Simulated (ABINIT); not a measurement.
The system is LuN.

```xyz
2
Lattice="0.0000 2.3830 2.3830 2.3830 0.0000 2.3830 2.3830 2.3830 0.0000" Properties=species:S:1:pos:R:3 pbc="T T T"
Lu    0.0000    0.0000    0.0000
N     2.3830    2.3830    2.3830
```

```yaml
Program: ABINIT 10.8.3 (patched build)
Task: relaxation of cell and atoms
Functional: LDA
Potentials_or_basis: JTH PAW LDA v2.0
Cutoff: 707 eV
k_mesh: 8 × 8 × 8
Occupations: fermi-dirac, width 0.05 eV
Spin: no spin polarisation
```

At the start: pressure -9.0 GPa; volume 13.53 Å³/atom.

Question: How do energy, volume and symmetry change on relaxing?

Answer: Over 4 steps the energy falls by 19.1 meV/atom and the volume is 12.88 Å³/atom (-4.8 %); space group Fm-3m (No. 225, to 0.05 Å).

The path:
```
step  energy change (eV)  largest force (eV/Å)  pressure (GPa)  volume (Å³)
   1              0.0000                0.0000           -8.98        27.06
   2             -0.0306                0.0000           -4.22        26.33
   3             -0.0382                0.0000            0.30        25.72
   4             -0.0383                0.0000            0.00        25.76
```

Final structure:
```
Lu N
1.0
     0.00000    2.34400    2.34400
     2.34400    0.00000    2.34400
     2.34400    2.34400    0.00000
Lu N
1 1
Direct
  0.00000 0.00000 0.00000
  0.50000 0.50000 0.50000
```

A run of the LDA cell relaxation behind this (2 atoms in its input) took 6.9 min of wall time on one thread of Arm Neoverse V1. Command: `abinit run.abi > log 2>&1`. The host was shared, so the time is rough.
